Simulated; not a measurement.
# BaCd: levels with and without spin–orbit coupling

```
Ba Cd
1.0
     4.25197    0.00000    0.00000
     0.00000    4.25197    0.00000
     0.00000    0.00000    4.25197
Ba Cd
1 1
Cartesian
  0.0000 0.0000 0.0000
  2.1260 2.1260 2.1260
```

Atom numbers follow the list: Ba1, Cd2.

The cell is the one relaxed in the Materials Project (mp-527), not relaxed further here; entries there can be hypothetical.

All numbers are computed: DFT, PBEsol, all-electron LAPW, scalar-relativistic; DFT, PBEsol, all-electron LAPW, Dirac equation with spin-orbit coupling.

The runs use a Γ-centred 9×9×9 k mesh, Fermi–Dirac smearing of 0.08 eV, basis error target 1 meV/atom, no spin polarisation.

Levels between -8 and 2 eV, each run counted from its own valence-band top where it has a gap, else its Fermi level. Scalar levels are listed once for both spins; with the coupling every spinor state is counted. Levels near the edges of the range can cross them.

(1) At M (0.500, 0.500, 0.000) the scalar-relativistic levels are -3.35, 0.53 (×2), 0.91. What are they with spin–orbit coupling?

(2) At R (0.500, 0.500, 0.500) the scalar-relativistic levels are -1.47, -1.06 (×3). What are they with spin–orbit coupling?

Results:

(1) -3.34 (×2), 0.48 (×2), 0.56 (×2), 0.92 (×2).

(2) -1.46 (×2), -1.14 (×2), -1.02 (×4).

Of two timed runs behind this (inputs of 2 atoms), the shorter took 15 s of wall time and the longer 91 s, on one thread (processor not recorded). The program was a development build.
